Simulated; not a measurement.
# CuPt: the cost of one run

Computed with an electronic-structure code (DFT PBE, scalar-relativistic, plane waves, PAW, unless a step's input says otherwise).

**1. The starting structure**

Symmetry: R-3m, No. 166, trigonal system. The conventional cell has a = 2.740 Å, b = 2.740 Å, c = 12.930 Å, α = 90.00°, β = 90.00°, γ = 120.00°. Cu (site symmetry -3m) has 6 Pt at 2.67 Å and 6 Cu at 2.74 Å as nearest neighbours. Around Pt (site symmetry -3m) lie 6 Cu at 2.67 Å and 6 Pt at 2.74 Å.

Structure file:

```xyz
2
Lattice="1.3701 0.7910 4.3101 -1.3701 0.7910 4.3101 0.0000 -1.5820 4.3101" Properties=species:S:1:pos:R:3 pbc="T T T"
Cu    0.0000    0.0000    0.0000
Pt    0.0000    0.0000    6.4652
```

It goes back to an entry of the Materials Project, which need not be the stable form.

This cell was relaxed beforehand with the same method: volume 14.01 Å³/atom, gap on the mesh none (metal).

**2. Back to the database's cell**

input.yaml reads:

```yaml
crystal:
  lattice:
    - [1.3622969706, 0.7865225227, 4.24445499]
    - [-1.3622969706, 0.7865225227, 4.24445499]
    - [0.0, -1.5730450453, 4.24445499]
  atoms:
    - { symbol: Cu, position: [0.0, 0.0, 0.0] }
    - { symbol: Pt, position: [0.5, 0.5, 0.5] }
basis:
  ecutwfc: 420
kpoints:
  mp_grid: { grid: [18, 18, 18] }
hamiltonian:
  xc: pbe
scf:
  occupations: { method: gaussian, width: 0.1 }
output:
  forces: true
  stress: true
  eigenvalues: true
  populations: true
```

Launch:

```
$ dft run input.yaml --threads 1 --pin off --max-ram 2560MiB --backend cpu --events-out ev --progress --plain --runs-dir out
```

Q: Estimate wall time and peak memory on 1 thread of Arm Neoverse V2, shared host.

About 21 s, with a peak of 0.53 GiB.
